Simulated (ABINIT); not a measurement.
Input of an ABINIT 10.8.3 (patched build) run:

File run.abi:

```
# Pseudopotentials
pp_dirpath "./"
pseudos "Ti.upf, O.upf"

# Structure
acell 5.7277598837 5.7277598838 6.1183662737
rprim
     1.0000000000     0.0000000000     0.0000000000
    -0.5000000000     0.8660254038     0.0000000000
     0.0000000000     0.0000000000     1.0000000000
ntypat 2
znucl 22 8
natom 2
typat 1 2
xred
     0.6666666667     0.3333333333     0.0000000000
     0.0000000000     0.0000000000     0.5000000000

# Plane-wave basis
ecut 1142.878222 eV

# k points
kptopt 1
ngkpt 10 10 8
nshiftk 1
shiftk 0.0 0.0 0.0

# Exchange and correlation
ixc -116133

# Bands and occupations
nband 13
occopt 3
tsmear 0.05 eV

# SCF cycle
nstep 100
tolvrs 1.0e-10

# Output
iomode 3
prtwf 0
prtden 0
prteig 0
prtebands 0
enunit 1
```

Potentials or basis: PseudoDojo NC SR PBEsol v0.4.1 standard.

Run with:

```console
$ abinit run.abi > log 2>&1
```

**Question.** What does it give for the pressure?

**Answer.** -40.6 GPa.

**Question.** What does it give for the band gap on the k mesh?

**Answer.** None (metal or under the smearing width).

Stress tensor (GPa, compression positive):
```
-33.94   0.00   0.00
  0.00 -33.94   0.00
  0.00   0.00 -53.91
```

Caveat: the pressure on the cell as given is tens of GPa; semilocal functionals often make such compounds metallic where correlation or magnetic order opens a gap, which also shifts bond lengths.

Run time: the PBEsol single point behind this (2 atoms in its input) took 46 s of wall time on one thread of Intel Xeon 6975P-C (Granite Rapids). The host was shared with other jobs.
